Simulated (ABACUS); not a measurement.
# SnS2 (Berndtite-2T) (P-3m1) in ABACUS: further runs

The runs below take SnS2 (Berndtite-2T) through single point, with PBE.

Program: ABACUS 3.10.1. These are calculated values, not measurements. Logs are shortened: lines on timing, memory, paths and dates and some standing lists are left out, and cuts for length are marked.

### 1 The structure

It takes space group P-3m1 (No. 164, trigonal). The conventional cell has a = 3.639 Å, b = 3.639 Å, c = 5.868 Å, α = 90.00°, β = 90.00°, γ = 120.00°. Sn (site symmetry -3m) is surrounded by 6 S at 2.56 Å. S (site symmetry 3m) has 3 Sn at 2.56 Å as nearest neighbours.

### 2 Single point, PBE

Contents of INPUT:

```
INPUT_PARAMETERS
suffix              SnS2
calculation         scf
basis_type          lcao
pseudo_dir          ./
orbital_dir         ./
symmetry            1
dft_functional      pbe
ecutwfc             100
pseudo_rcut         10
nspin               1
nbands              17
ks_solver           genelpa
smearing_method     fd
smearing_sigma      0.00367493
scf_thr             1e-07
scf_nmax            100
mixing_type         broyden
mixing_beta         0.7
cal_force           1
cal_stress          1
out_mul             1
out_chg             1
out_pot             2
out_elf             1
```

Contents of STRU:

```
ATOMIC_SPECIES
Sn 118.7100 Sn.upf
S 32.0600 S.upf

NUMERICAL_ORBITAL
Sn_confined-atom_8au_2s2p2d.orb
S_confined-atom_7au_2s2p1d.orb

LATTICE_CONSTANT
1.8897261246

LATTICE_VECTORS
3.6390000000 0.0000000000 0.0000000000
-1.8195000000 3.1514664444 0.0000000000
0.0000000000 0.0000000000 5.8680000000

ATOMIC_POSITIONS
Direct

Sn
0.0
1
0.0000000000 0.0000000000 0.0000000000 1 1 1

S
0.0
2
0.6666666667 0.3333333333 0.7500000000 1 1 1
0.3333333333 0.6666666667 0.2500000000 1 1 1
```

Contents of KPT:

```
K_POINTS
0
Gamma
8 8 5 0 0 0
```

Potentials or basis: PseudoDojo NC SR 0.4.1 PBE standard, DZP LCAO (the cutoffs set its grid).

On the command line:

```sh
OMP_NUM_THREADS=1 mpirun -np 4 abacus > log
```

running log:

```text
ABACUS v3.10.1

               Atomic-orbital Based Ab-initio Computation at UStc

 ------------------------------------------------------------------------------------

 READING GENERAL INFORMATION
                           global_out_dir = OUT.SnS2/
                           global_in_card = INPUT
                               pseudo_dir = ./
                              orbital_dir = ./
                                    DSIZE = 4
                                    GSIZE = 1

 READING UNITCELL INFORMATION
                                    ntype = 2
                  lattice constant (Bohr) = 1.88973
              lattice constant (Angstrom) = 1

 READING ATOM TYPE 1
                               atom label = Sn
                      L=0, number of zeta = 2
                      L=1, number of zeta = 2
                      L=2, number of zeta = 2
             number of atom for this type = 1

 READING ATOM TYPE 2
                               atom label = S
                      L=0, number of zeta = 2
                      L=1, number of zeta = 2
                      L=2, number of zeta = 1
             number of atom for this type = 2

                        TOTAL ATOM NUMBER = 3
DIRECT COORDINATES
    atom                   x                   y                   z     mag                  vx                  vy                  vz
taud_Sn1            0.0000000000        0.0000000000        0.0000000000  0.0000        0.0000000000        0.0000000000        0.0000000000
taud_S1            0.6666666667        0.3333333333        0.7500000000  0.0000        0.0000000000        0.0000000000        0.0000000000
taud_S2            0.3333333333        0.6666666667        0.2500000000  0.0000        0.0000000000        0.0000000000        0.0000000000

                          Volume (Bohr^3) = 454.131
                             Volume (A^3) = 67.2952

 Lattice vectors: (Cartesian coordinate: in unit of a_0)
               +3.639                  +0                  +0
              -1.8195            +3.15147                  +0
                   +0                  +0              +5.868
 Reciprocal vectors: (Cartesian coordinate: in unit of 2 pi/a_0)
            +0.274801           +0.158656                  -0
                   -0           +0.317313                  -0
                   +0                  -0           +0.170416
 The esolver type has been set to : ksdft_lcao

                PAO radial cut off (Bohr) = 10

 Read in pseudopotential file is Sn.upf
                     pseudopotential type = NC
          exchange-correlation functional = PBE
                 nonlocal core correction = 1
                        valence electrons = 14
                                     lmax = 2
                           number of zeta = 3
                     number of projectors = 6
                           L of projector = 0
                           L of projector = 0
                           L of projector = 1
                           L of projector = 1
                           L of projector = 2
                           L of projector = 2
                PAO radial cut off (Bohr) = 10

 Read in pseudopotential file is S.upf
                     pseudopotential type = NC
          exchange-correlation functional = PBE
                 nonlocal core correction = 1
                        valence electrons = 6
                                     lmax = 2
                           number of zeta = 2
                     number of projectors = 6
                           L of projector = 0
                           L of projector = 0
                           L of projector = 1
                           L of projector = 1
                           L of projector = 2
                           L of projector = 2
     initial pseudo atomic orbital number = 17

 SETUP THE ELECTRONS NUMBER
            electron number of element Sn = 14
      total electron number of element Sn = 14
             electron number of element S = 6
       total electron number of element S = 12
            AUTOSET number of electrons:  = 26
                           occupied bands = 13
                                   NLOCAL = 44
                                   NBANDS = 17
                                   NBANDS = 17
                                   NLOCAL = 44

%%%%%%%%%%%%%%%%%%%%%%%%%%%%%%%%%%%%%%%%%%%%%%%%%%%%%%%%%%%%%%%%%%%%%%%%%%%%%%%%%%%%%%%%%%%%%%%%%%%%%%%%%%
 Warning: the number of valence electrons in pseudopotential > 4 for Sn: [Kr] 4d10 5s2 5p2
 Pseudopotentials with additional electrons can yield (more) accurate outcomes, but may be less efficient.
 If you're confident that your chosen pseudopotential is appropriate, you can safely ignore this warning.
%%%%%%%%%%%%%%%%%%%%%%%%%%%%%%%%%%%%%%%%%%%%%%%%%%%%%%%%%%%%%%%%%%%%%%%%%%%%%%%%%%%%%%%%%%%%%%%%%%%%%%%%%%

 SETUP THE PLANE WAVE BASIS
 energy cutoff for charge/potential (unit:Ry) = 400
            fft grid for charge/potential = [ 45, 45, 72 ]
                        fft grid division = [ 5, 5, 3 ]
        big fft grid for charge/potential = [ 9, 9, 24 ]
                                     nbxx = 486
                                     nrxx = 36450

 SETUP PLANE WAVES FOR CHARGE/POTENTIAL
                    number of plane waves = 61271
                         number of sticks = 1285

 PARALLEL PW FOR CHARGE/POTENTIAL
     PROC   COLUMNS(POT)             PW
        1            321          15315
        2            321          15317
        3            322          15324
        4            321          15315
[... 44 lines left out ...]
                                       S1 = 3
                                       S3 = 0
                                       S4 = 0
                                       S6 = 2
                              POINT GROUP = D_3d
                                       C2 = 3
                                       C3 = 2
                                       C4 = 0
                                       C6 = 0
                                       S1 = 3
                                       S3 = 0
                                       S4 = 0
                                       S6 = 2
               POINT GROUP IN SPACE GROUP = D_3d

 SETUP K-POINTS
                                    nspin = 1
                   Input type of k points = Monkhorst-Pack(Gamma)
                                   nkstot = 320
                       right hand lattice = 1
(for reciprocal lattice: )
                             BRAVAIS TYPE = 4
                     BRAVAIS LATTICE NAME = 04. Hexagonal cell
                                    ibrav = 4
                       right hand lattice = 1
(for k-lattice: )
                             BRAVAIS TYPE = 4
                     BRAVAIS LATTICE NAME = 04. Hexagonal cell
                                    ibrav = 4
                       right hand lattice = 1
                        ROTATION MATRICES = 24
                               nkstot_ibz = 40
K-POINTS REDUCTION ACCORDING TO SYMMETRY
     IBZ    DIRECT_X    DIRECT_Y    DIRECT_Z  WEIGHT  ibz2bz
       1  0.00000000  0.00000000  0.00000000  0.0031       0
       2 -0.12500000  0.12500000  0.00000000  0.0187       1
       3 -0.25000000  0.25000000  0.00000000  0.0187       2
       4 -0.37500000  0.37500000  0.00000000  0.0187       3
       5  0.50000000  0.50000000  0.00000000  0.0094       4
       6 -0.12500000  0.25000000  0.00000000  0.0187       9
[... 22 lines left out ...]
      29 -0.37500000  0.37500000  0.40000000  0.0187     131
      30  0.50000000  0.50000000  0.40000000  0.0187     132
[... 10 further k points ...]

                               nkstot now = 40
[... K-POINTS DIRECT COORDINATES: 40 rows ...]

           k-point number in this process = 40
       minimum distributed K point number = 40
[... stars of the k points ...]

[... K-POINTS CARTESIAN COORDINATES: 40 rows ...]

[... K-POINTS DIRECT COORDINATES: 40 rows ...]

 SETUP PLANE WAVES FOR WAVE FUNCTIONS
     energy cutoff for wavefunc (unit:Ry) = 100
              fft grid for wave functions = [ 45, 45, 72 ]
                    number of plane waves = 9993
                         number of sticks = 379

 PARALLEL PW FOR WAVE FUNCTIONS
     PROC   COLUMNS(POT)             PW
        1             95           2501
        2             94           2494
        3             95           2499
        4             95           2499
 --------------- sum -------------------
        4            379           9993

 SET NONLOCAL PSEUDOPOTENTIAL PROJECTORS
 SET NONLOCAL PSEUDOPOTENTIAL PROJECTORS
 max number of nonlocal projetors among all species is 6

 -------------------------------------------
 SELF-CONSISTENT
 -------------------------------------------

 SETUP SEARCHING RADIUS FOR PROGRAM TO SEARCH ADJACENT ATOMS
                  longest orb rcut (Bohr) = 8
   longest nonlocal projector rcut (Bohr) = 2.66
                     search radius (Bohr) = 21.3
              searching radius is (Bohr)) = 21.3
         searching radius unit is (Bohr)) = 1.89
                         PeriodicBoundary = 1
                        Radius(unit:lat0) = 11.3
                                   glayer = [ 5, 5, 3 ]
                             glayer_minus = [ 4, 4, 2 ]

Find the coordinate range of the input atom(unit:lat0).
                                  min_tau = [ -21.8, -12.6, -11.7 ]
                                  max_tau = [ 23.7, 14.7, 16.1 ]
                                BoxNumber = [ 9, 9, 5 ]

 SETUP EXTENDED REAL SPACE GRID FOR GRID INTEGRATION
                          real space grid = [ 45, 45, 72 ]
                 big cell numbers in grid = [ 9, 9, 24 ]
             meshcell numbers in big cell = [ 5, 5, 3 ]
                        extended fft grid = [ 13, 13, 18 ]
                dimension of extened grid = [ 36, 36, 61 ]
                            UnitCellTotal = 75
              Atom number in sub-FFT-grid = 3
    Local orbitals number in sub-FFT-grid = 44
                                ParaV.nnr = 17670
                                 init_chg = atomic

 LCAO ALGORITHM --------------- ION=   1  ELEC=   1--------------------------------

 Density error is 0.0710461926001
----------------------------------------------------------
     Energy           Rydberg                 eV
----------------------------------------------------------
 E_KohnSham     -201.7663039538      -2745.1713981710
 E_Harris       -203.7513776610      -2772.1797115401
 E_Fermi        0.5287107588         7.1934789137
----------------------------------------------------------
[... 91 lines left out ...]
 Density error is 1.49812173716e-08
----------------------------------------------------------
     Energy           Rydberg                 eV
----------------------------------------------------------
 E_KohnSham     -201.8039915002      -2745.6841635465
 E_KS(sigma->0) -201.8039914973      -2745.6841635066
 E_Harris       -201.8039915457      -2745.6841641650
 E_band         -8.3314290039        -113.3549069353
 E_one_elec     -83.7505801789       -1139.4851012389
 E_Hartree      56.4330037284        767.8104059617
 E_xc           -56.9137276554       -774.3509905335
 E_Ewald        -117.5726873885      -1599.6584776559
 E_entropy(-TS) -0.0000000059        -0.0000000799
 E_descf        0.0000000000         0.0000000000
 E_exx          0.0000000000         0.0000000000
 E_Fermi        0.5580339527         7.5924414342
----------------------------------------------------------

 charge density convergence is achieved
 final etot is -2745.6841635 eV
 EFERMI = 7.5924414342 eV
The vacuum level is 12.588721089 eV

 STATE ENERGY(eV) AND OCCUPATIONS    NSPIN == 1
 1/40 kpoint (Cartesian) = 0.0000 0.0000 0.0000 (1878 pws)
       1       -14.2983     0.00625000
       2       -14.2983     0.00625000
       3       -14.2362     0.00625000
       4       -14.2152     0.00625000
       5       -14.2152     0.00625000
       6       -7.07155     0.00625000
[... 9 lines left out ...]
      16        12.3205    5.35643e-44
[... 82 lines left out ...]
       4       -14.2206      0.0375000
       5       -14.2078      0.0375000
       6       -6.55779      0.0375000
[... 9 lines left out ...]
      16        12.2479    1.37208e-42
      17        13.1358    2.65881e-50

[... levels at 34 further k points ...]

 correction force for each atom along direction 1 is -4.44552e-15
 correction force for each atom along direction 2 is -1.70465e-15
 correction force for each atom along direction 3 is 2.31574e-14
------------------------------------------------------------------------------------------
 TOTAL-FORCE (eV/Angstrom)
------------------------------------------------------------------------------------------
                       Sn1         0.0000000000         0.0000000000         0.0000000000
                        S1         0.0000000000         0.0000000000        -0.6013661653
                        S2         0.0000000000         0.0000000000         0.6013661653
------------------------------------------------------------------------------------------

----------------------------------------------------------------
 TOTAL-STRESS (KBAR)
----------------------------------------------------------------
        66.2340635583         0.0000000000        -0.0000000000
        -0.0000000000        66.2340635571         0.0000000000
         0.0000000000         0.0000000000        61.6516058829
----------------------------------------------------------------
 TOTAL-PRESSURE: 64.706578 KBAR

 --------------------------------------------
 !FINAL_ETOT_IS -2745.6841635465334548 eV
 --------------------------------------------
```

Wall time 6.2 s (4 MPI ranks of AMD EPYC 7B13 (Zen 3), shared host); peak memory 0.4 GiB.

What came out:

| Property | Result |
| --- | --- |
| Free energy | -2745.6842 eV |
| Pressure | 6.5 GPa |
| Largest force | 0.601 eV/Å |
| Band gap on the k mesh | 1.38 eV, indirect (least direct gap 1.93 eV) |
| Mulliken charges | Sn +0.65; S -0.33 e |

Forces on the atoms (eV/Å):
```
Sn   0.000  0.000  0.000
S    0.000  0.000 -0.601
S    0.000  0.000  0.601
```

Stress tensor (GPa, compression positive):
```
6.62 0.00 0.00
0.00 6.62 0.00
0.00 0.00 6.17
```

Levels at points of the mesh, in eV from the valence-band top:
| k point | band 10 | band 11 | band 12 | band 13 | band 14 | band 15 | band 16 | band 17 |
| --- | --- | --- | --- | --- | --- | --- | --- | --- |
| (0.00, 0.00, 0.00) | -0.67 | -0.46 | -0.46 | 0.00 | 1.93 | 3.94 | 5.42 | 5.42 |
| (0.50, 0.50, 0.00) | -2.82 | -2.66 | -1.12 | -0.39 | 1.64 | 4.67 | 6.07 | 6.13 |

Caveat: the atomic orbitals were generated for these runs and aren't a published set; Mulliken charges move with the basis; spin-orbit coupling is left out, which moves the levels of the heavy elements; an odd mesh through Γ misses points on the zone boundary, where band edges often lie; this functional lacks dispersion, which binds the layers, so the pressure and a relaxed spacing across them are unreliable; the basis of atomic orbitals isn't converged, which shifts pressures, moduli and gaps.

### 3 Single point, PBE (atoms moved at random, drawn with an rms of 0.05 Å)

Edit INPUT of step 2 so:

```diff
@@ -22,4 +22 @@
 out_mul             1
-out_chg             1
-out_pot             2
-out_elf             1
```

Edit STRU of step 2 so:

```diff
@@ -22,3 +22,3 @@
 1
-0.0000000000 0.0000000000 0.0000000000 1 1 1
+-0.0098440000 -0.0114760000 0.0045100000 1 1 1
 
@@ -27,3 +27,3 @@
 2
-0.6666666667 0.3333333333 0.7500000000 1 1 1
-0.3333333333 0.6666666667 0.2500000000 1 1 1
+0.6603150000 0.3325520000 0.7489740000 1 1 1
+0.3361340000 0.6677450000 0.2445990000 1 1 1
```

KPT is that of step 2.

Potentials or basis: PseudoDojo NC SR 0.4.1 PBE standard, DZP LCAO (the cutoffs set its grid).

On the command line:

```sh
OMP_NUM_THREADS=1 mpirun -np 4 abacus > log
```

It took 8.9 s on 4 MPI ranks of AMD EPYC 7B13 (Zen 3), shared host; peak memory 0.52 GiB.

The run converged. Its results:

| Quantity | Value |
| --- | --- |
| Free energy | -2745.6380 eV |
| Pressure | 7.3 GPa |
| Largest force | 1.269 eV/Å |
| Band gap on the k mesh | 1.37 eV, indirect (least direct gap 1.92 eV) |
| Mulliken charges | Sn +0.65; S -0.35, -0.31 e |

Forces on the atoms (eV/Å):
```
Sn   0.112  0.331 -0.911
S    0.052 -0.129 -0.330
S   -0.164 -0.202  1.242
```

Stress tensor (GPa, compression positive):
```
 7.45  0.19 -0.65
 0.19  7.14 -0.20
-0.65 -0.20  7.17
```

Levels at points of the mesh, in eV from the valence-band top:
```
           k point  band 10  band 11  band 12  band 13  band 14  band 15  band 16  band 17
(0.00, 0.00, 0.00)    -0.77    -0.42    -0.32     0.00     1.92     3.90     5.31     5.45
(0.50, 0.00, 0.00)    -2.85    -2.73    -1.04    -0.39     1.61     4.65     6.03     6.21
(0.00, 0.50, 0.00)    -2.81    -2.75    -1.11    -0.39     1.61     4.62     6.15     6.18
(0.50, 0.50, 0.00)    -2.79    -2.74    -1.14    -0.41     1.61     4.64     6.10     6.25
```

Caveat: the atomic orbitals were generated for these runs and aren't a published set; Mulliken charges move with the basis; spin-orbit coupling is left out, which moves the levels of the heavy elements; an odd mesh through Γ misses points on the zone boundary, where band edges often lie; the basis of atomic orbitals isn't converged, which shifts pressures, moduli and gaps.

(Continued in part 2 of 2.)
